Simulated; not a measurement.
Space group P4_2/mmc (No. 131). a = 3.190 Å, b = 3.190 Å, c = 4.991 Å, α = 90.00°, β = 90.00°, γ = 90.00°
```json
{"atom": "Zr", "site": "2c", "symmetry": "mmm.", "x": "0.0000", "y": "0.5000", "z": "0.0000"}
{"atom": "H", "site": "2e", "symmetry": "-4m2", "x": "0.0000", "y": "0.0000", "z": "0.7500"}
```

Equation of state of this ZrH structure (not necessarily the ground state), with shape and atoms relaxed at each volume where symmetry leaves them free. It has no gap at any of these volumes. These are results of DFT PBEsol, scalar-relativistic, plane waves, PAW, not measurements.

Plane waves to 420 eV, a k mesh through Γ of 14×14×8 on the computed 4-atom cell and Gaussian smearing (0.10 eV); no spin polarisation.

```
V (Å³/atom) E − E(largest V) (meV/atom) P (GPa)
     11.174                        43.21    19.56
     11.555                         3.73    13.66
     11.936                       -22.50     8.46
     12.317                       -37.13     3.94
     12.698                       -41.69     0.01
     13.079                       -37.51    -3.40
     13.460                       -25.75    -6.37
     13.968                         0.00    -9.71
```

Fit a third-order Birch–Murnaghan equation to E(V).

V0 = 12.70 Å³/atom, B0 = 122 GPa, B0' = 3.7.

Wall times with 4 atoms in the input, where recorded: PBEsol fixed-volume relaxation (7 runs), 24 to 27 s each; PBEsol cell relaxation, 38 s. They ran on one thread of Arm Neoverse V2. The times give a sense of scale, and aren't a controlled comparison. The hosts were shared, so the times are rough. The program was a development build.
